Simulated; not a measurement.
LuNiC2:

```xyz
4
Lattice="3.4477 0.0000 0.0000 0.0000 2.2284 2.9570 0.0000 -2.2284 2.9570" Properties=species:S:1:pos:R:3 pbc="T T T"
Lu    0.0000    0.0000    5.9035
Ni    1.7239    0.0000    2.3000
C     1.7239   -0.6870    4.1335
C     1.7239    0.6870    4.1335
```

The cell is a database's computed one.

Base run:

* Program: an electronic-structure code
* Functional: r2SCAN
* Potentials or basis: all-electron LAPW, scalar-relativistic
* Cutoff: 513 eV (chosen from the basis error)
* Basis error allowed: 0.002 eV/atom
* k mesh: 8 × 8 × 8
* Occupations: fermi-dirac, width 0.05 eV
* Spin: collinear spin, ferromagnetic start
* Starting moments: [0.0, 1.0, 0.0, 0.0] μB

Its results: pressure 0.7 GPa; net moment 0.00 μB per cell; largest force 0.099 eV/Å.

Question: The run is repeated on the same cell with these changes: functional from r2SCAN to PBEsol. What comes out?

Answer: Pressure -2.4 GPa; net moment 0.00 μB per cell; largest force 0.162 eV/Å.

Caveats: the starting moments weren't kept.

Wall-clock times with 4 atoms in the input: PBEsol band structure, 3.4 min; r2SCAN band structure, 4 min. They ran on 4 threads of Arm Neoverse V1. This isn't a like-for-like benchmark. The hosts were shared, so the times are rough. The program was a development build.
